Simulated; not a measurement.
# NbRu3 (P-6m2): single point with PBEsol

Aim: the single point of NbRu3 with PBEsol.

Program: an electronic-structure code. These are calculated values, not measurements. Logs are shortened: lines on timing, memory, paths and dates and some standing lists are left out, and cuts for length are marked.

## Step 1: The cell of the first run

The structure is hexagonal, space group P-6m2 (No. 187). Conventional cell: a = 2.775 Å, b = 2.775 Å, c = 9.013 Å, α = 90.00°, β = 90.00°, γ = 120.00°. Ru (site symmetry 3m) has 9 Ru at 2.66 to 2.78 Å and 3 Nb at 2.88 Å as nearest neighbours. Around Ru (site symmetry -6m2) lie 12 Ru at 2.66 to 2.78 Å. Nb (site symmetry -6m2) has 6 Nb at 2.78 Å and 6 Ru at 2.88 Å as nearest neighbours.

The cell comes from a database or a generator and needn't be the stable form of this composition.

## Step 2: Single point, PBEsol (strain_z = 0)

Contents of input.yaml:

```yaml
crystal:
  lattice:
    - [2.7750604702, 0.0, 0.0]
    - [-1.3875302351, 2.4032728643, 0.0]
    - [0.0, 0.0, 9.013267]
  atoms:
    - { symbol: Ru, position: [0.3333333333, 0.6666666667, 0.235094] }
    - { symbol: Ru, position: [0.3333333333, 0.6666666667, 0.764906] }
    - { symbol: Ru, position: [0.0, 0.0, 0.0] }
    - { symbol: Nb, position: [0.0, 0.0, 0.5] }
kpoints:
  mp_grid: { grid: [11, 11, 3] }
scf:
  occupations: { method: fermi_dirac, width: 0.05 }
hamiltonian:
  xc: pbesol
  pseudopotentials: { kind: all_electron, lapw: { basis_error: 0.002 } }
output:
  forces: true
  stress: true
  eigenvalues: true
```

Potentials or basis: all-electron LAPW, scalar-relativistic.

Started as:

```bash
$ dft run input.yaml --threads 2 --pin off --max-ram 8192MiB --backend cpu --events-out ev --progress --plain --runs-dir out
```

Output:

```text
Warning: RAYON_NUM_THREADS=2 ignored (pool sized by the plan → 2); use --threads N
LAPW: plane waves up to 8.255 Å⁻¹, error target 2.0e-3 eV per atom; small_component_spin mean_spin; Nb in spheres of 1.328 Å, 29 of its electrons in bands, Dirac shells []; Ru in spheres of 1.328 Å, 26 of its electrons in bands, Dirac shells [] (how accurate: hamiltonian.pseudopotentials.lapw.basis_error, Limitations)
Engine: dft, aarch64-unknown-linux-gnu
Pseudopotentials: kind: all_electron
Pseudopotential: Ru, LAPW, valence charge 26, lapw/all_electron/scalar/gaussian/Ru, Koelling and Harmon's equation, gaussian nucleus
Pseudopotential: Nb, LAPW, valence charge 29, lapw/all_electron/scalar/gaussian/Nb, Koelling and Harmon's equation, gaussian nucleus
Functional definition: PBEsol
  exchange = pbesol_x
  correlation = pbesol_c
Crystal: 4 atoms, lattice volume = 60.112 Å³
Basis set: ecut = 259.6491376831156 eV, 587 PW (Γ), exchange–correlation at level 2
Bands: 65, of which v1, the nominal top of the filled ones, is band 54 counted from 1 (53 counted from 0)
Symmetry: 12 space group operations
Space group: P-6m2 (ITA 187), of the structure as read, at distance tolerance 3.9e-5 Å
k-points: 32 of 363 (time reversal used)
Non-local potential: Ru, projectors of the file, none
Non-local potential: Nb, projectors of the file, none
Initial density: superposition of atomic densities (chi_scale 0.1, normalization cell, long waves of neutral atoms (reshape's long-wave potential 2.25 eV rms, cloud 3.10 Å wide))
Initial wavefunctions: plane waves of lowest kinetic energy (no species holds an atomic orbital)
Functional: x = pbesol(κ = 0.804, μ = 0.12345679012345678), c = pbesol(β = 0.046)
iter 1 solved again at ethr=8.75e-3 eV; its pass at ethr=1.00e-1 eV (dr2=9.36e0 eV) is discarded
SCF iter   1: F=—  HF=-473590.639790 eV  |F-HF|=—  |Δ(HF+E_count)|=         —  Δρ=6.31e-2  dr2=9.36e0  ethr=8.75e-3  ⟨swp⟩=2.0  Hψ=13020  notcnv=0
preconditioner: auto → Kerker (q_TF=auto, 3.004 Å⁻¹)  [metal: Δε(μ)=0.021 eV  Ē_g=7.356 eV  σ=0.050 eV  W_gap=0.11  n_scr=38 (ndim 8)  ℏωp=25.8 eV  f_vac=0.000  D(μ)=3.52/eV (n_scr^D=38)]
SCF iter   2: F=—  HF=-473589.012114 eV  |F-HF|=—  |Δ(HF+E_count)|=    1.63e0  Δρ=5.57e-2  dr2=1.87e1  ethr=8.75e-3  ⟨swp⟩=2.2  Hψ=5737  notcnv=0
SCF iter   3: F=—  HF=-473587.819054 eV  |F-HF|=—  |Δ(HF+E_count)|=    1.19e0  Δρ=2.34e-2  dr2=1.02e0  ethr=8.75e-3  ⟨swp⟩=2.0  Hψ=5728  notcnv=0
SCF iter   4: F=—  HF=-473587.784541 eV  |F-HF|=—  |Δ(HF+E_count)|=         —  Δρ=2.08e-2  dr2=5.58e-1  ethr=9.58e-4  ⟨swp⟩=2.0  Hψ=6437  notcnv=0
the basis was enlarged: its passes take 663.9 KiB over the memory plan, 2 of 2 planned eigensolver slots
SCF iter   5: F=—  HF=-473587.687046 eV  |F-HF|=—  |Δ(HF+E_count)|=   9.75e-2  Δρ=9.79e-3  dr2=1.10e-1  ethr=5.22e-4  ⟨swp⟩=2.0  Hψ=5646  notcnv=0
SCF iter   6: F=—  HF=-473587.679892 eV  |F-HF|=—  |Δ(HF+E_count)|=   7.15e-3  Δρ=4.23e-3  dr2=1.60e-2  ethr=1.03e-4  ⟨swp⟩=2.0  Hψ=6138  notcnv=0
iter 7 solved again at ethr=9.08e-7 eV; its pass at ethr=1.49e-5 eV (dr2=9.71e-4 eV) is discarded
SCF iter   7: F=—  HF=-473587.680298 eV  |F-HF|=—  |Δ(HF+E_count)|=   4.06e-4  Δρ=1.00e-3  dr2=9.71e-4  ethr=9.08e-7  ⟨swp⟩=2.0  Hψ=10390  notcnv=0
SCF iter   8: F=—  HF=-473587.680275 eV  |F-HF|=—  |Δ(HF+E_count)|=   2.29e-5  Δρ=3.18e-4  dr2=2.39e-4  ethr=9.08e-7  ⟨swp⟩=2.0  Hψ=6139  notcnv=0
SCF iter   9: F=—  HF=-473587.680275 eV  |F-HF|=—  |Δ(HF+E_count)|=   7.00e-7  Δρ=1.85e-4  dr2=2.28e-4  ethr=2.24e-7  ⟨swp⟩=2.0  Hψ=6139  notcnv=0
SCF iter  10: F=—  HF=-473587.680263 eV  |F-HF|=—  |Δ(HF+E_count)|=   1.12e-5  Δρ=4.24e-5  dr2=1.00e-5  ethr=2.13e-7  ⟨swp⟩=2.0  Hψ=6139  notcnv=0
SCF iter  11: F=—  HF=-473587.680263 eV  |F-HF|=—  |Δ(HF+E_count)|=   4.65e-7  Δρ=2.00e-5  dr2=1.73e-6  ethr=9.35e-9  ⟨swp⟩=2.0  Hψ=6139  notcnv=0
SCF iter  12: F=-473587.680263 eV  HF=-473587.680263 eV  |F-HF|=4.52e-8  |Δ(HF+E_count)|=   5.25e-8  Δρ=4.27e-6  dr2=4.20e-8  ethr=1.62e-9  ⟨swp⟩=2.0  Hψ=6139  notcnv=0
SCF 1 converged in 12 iterations: F = -473587.680263 eV  dr2 = 4.20e-8
SCF converged after 12 iterations
Free energy (F): -473587.680263 eV
Harris-Foulkes:  -473587.680263 eV  (|F-HF|=4.52e-8)
Internal energy: -473587.651536 eV  (E = F + TS)
E sigma→0 (E₀):  -473587.665899 eV
Entropy (-TS):   -0.028727 eV (-7.182 meV/atom)
Fermi energy:    23.184680 eV
--- Per-component energies (eV) ---
  E_band       = -11165.791333
  E_kinetic    = 491869.677240
  E_xc         = -13915.377510
  E_electrostatic = -951541.951266  (all electrons and nuclei)
  E_smearing   = -0.028727  (= −TS)
  E_closure    = 0.000000  (closes the sum)
  E_atoms      = -473546.542700  (free atoms, spherical and without spin; not in F)
  Σ components = -473587.680263   (vs F -473587.680263, Δ=0.00e0)
  Basis errors (estimates in eV, not in F): energy 4.0e-4 per atom: plane waves 3.6e-4 (1.9e-4 summed), levels above the bands 3.1e-95, relativity 2.0e-8, radial functions 4.7e-5, core shells 1.2e-6; eigenvalues (radial functions only) 3.6e-6; not estimated: angular momenta, meshes, grids; target (lapw.basis_error) 2.0e-3; muffin-tin radii Nb 1.328 Å, Ru 1.328 Å
--- Forces (eV/Å), atoms counted from 1 ---
  atom   1  Ru    -0.00000000    -0.00000000    -0.28053159
  atom   2  Ru     0.00000000    -0.00000000     0.28053159
  atom   3  Ru    -0.00000000     0.00000000     0.00000000
  atom   4  Nb     0.00000000     0.00000000     0.00000000
  max |Σ_I F_I| component: 1.62e-17 eV/Å
--- Stress (GPa, compression-positive) ---
      -12.381540      -0.000000       0.000000
        0.000000     -12.381540       0.000000
        0.000000       0.000000     -12.164213
  P = ⅓ Tr σ = -12.3091 GPa (-123.091 kbar)
--- Band table (eV; the first three rows and the last of 32) ---
  k-point 0: bands = ["-319.2249", "-319.2184", "-319.2184", "-246.7258", "-246.7258", "-246.7250", "-246.7147", "-246.7147", "-246.3902", "-246.3902", "-246.3874", "-246.3874", "-246.3874", "-246.3874", "-246.3775", "-246.3775", "-246.3775", "-246.3775", "-169.0860", "-169.0860", "-169.0726", "-169.0721", "-169.0721", "-49.8109", "-49.4676", "-49.4528", "-31.3829", "-20.0631", "-19.4943", "-19.4920", "-19.4920", "-19.2328", "-19.1445", "-19.1445", "-19.1324", "-19.1324", "-7.5187", "-6.5411", "-6.5411", "15.7520", "17.4033", "17.5920", "18.2953", "20.5574", "20.5574", "20.7789", "20.7962", "20.7962", "21.0889", "21.3262", "21.3262", "21.6704", "22.3358", "22.3358", "23.0410", "23.0410", "24.1644", "24.1644", "24.3015", "24.3015", "24.4498", "27.2034", "27.2034", "33.1824", "36.1781"]
  k-point 1: bands = ["-319.2249", "-319.2184", "-319.2184", "-246.7258", "-246.7258", "-246.7250", "-246.7147", "-246.7147", "-246.3902", "-246.3902", "-246.3874", "-246.3874", "-246.3874", "-246.3874", "-246.3775", "-246.3775", "-246.3775", "-246.3775", "-169.0860", "-169.0860", "-169.0726", "-169.0721", "-169.0721", "-49.8109", "-49.4676", "-49.4528", "-31.3829", "-20.0614", "-19.5001", "-19.4920", "-19.4920", "-19.2287", "-19.1446", "-19.1446", "-19.1324", "-19.1324", "-7.5188", "-6.5411", "-6.5411", "15.9732", "16.9611", "17.5305", "18.3826", "20.5485", "20.5485", "20.8002", "20.8002", "20.8857", "21.2932", "21.3178", "21.3178", "22.1225", "22.3461", "22.3461", "23.2312", "23.2312", "23.6898", "23.7163", "23.7163", "24.5507", "24.5507", "27.2215", "27.2215", "34.2041", "35.9599"]
  k-point 2: bands = ["-319.2249", "-319.2184", "-319.2184", "-246.7258", "-246.7258", "-246.7250", "-246.7147", "-246.7147", "-246.3902", "-246.3902", "-246.3874", "-246.3874", "-246.3874", "-246.3874", "-246.3775", "-246.3775", "-246.3775", "-246.3775", "-169.0860", "-169.0860", "-169.0726", "-169.0721", "-169.0720", "-49.8038", "-49.4615", "-49.4477", "-31.3597", "-20.0474", "-19.5836", "-19.5047", "-19.4434", "-19.2596", "-19.1793", "-19.1678", "-19.1557", "-19.1421", "-7.4965", "-6.6891", "-6.5738", "16.0381", "17.6393", "17.8489", "18.5528", "20.2738", "20.3178", "20.7398", "20.7552", "20.9372", "21.0110", "21.3685", "21.5329", "21.8352", "22.0579", "22.2419", "23.0402", "23.0422", "23.1530", "24.2089", "24.3193", "24.4639", "25.4190", "27.1414", "27.7092", "33.1425", "36.7952"]
  k-point 31: bands = ["-319.2249", "-319.2184", "-319.2184", "-246.7258", "-246.7258", "-246.7250", "-246.7147", "-246.7147", "-246.3902", "-246.3902", "-246.3874", "-246.3874", "-246.3874", "-246.3874", "-246.3775", "-246.3775", "-246.3775", "-246.3775", "-169.0860", "-169.0860", "-169.0726", "-169.0720", "-169.0720", "-49.7104", "-49.3813", "-49.3812", "-31.0486", "-20.0171", "-19.8912", "-19.8888", "-19.5837", "-19.5412", "-19.4618", "-19.4138", "-19.3609", "-19.3039", "-7.9109", "-7.5793", "-7.1995", "18.2926", "18.7283", "19.0094", "19.2586", "19.5031", "19.8078", "19.9769", "20.2245", "20.8599", "21.0343", "21.4913", "21.8923", "22.2843", "23.0169", "23.7554", "24.3067", "24.7428", "24.9933", "25.0284", "26.5138", "29.6403", "29.9627", "30.8216", "31.5074", "31.8791", "33.2621"]
```

It took 51 s on 2 threads of Arm Neoverse V1, shared host; peak memory 0.52 GiB.

What came out:

| Property | Result |
| --- | --- |
| Free energy | -473587.6803 eV |
| Pressure | -12.3 GPa |
| Largest force | 0.281 eV/Å |
| Band gap on the k mesh | none (metal or under the smearing width) |

Forces in eV/Å, atoms in the order of the input:
```
Ru   0.000  0.000 -0.281
Ru   0.000  0.000  0.281
Ru   0.000  0.000  0.000
Nb   0.000  0.000  0.000
```

Stress tensor (GPa, compression positive):
```
-12.38   0.00   0.00
  0.00 -12.38   0.00
  0.00   0.00 -12.16
```

Levels at points of the mesh, in eV from the Fermi level:
```tsv
k point	band 49	band 50	band 51	band 52	band 53	band 54	band 55	band 56	band 57	band 58
(0.00, 0.00, 0.00)	-2.10	-1.86	-1.86	-1.51	-0.85	-0.85	-0.14	-0.14	0.98	0.98
```
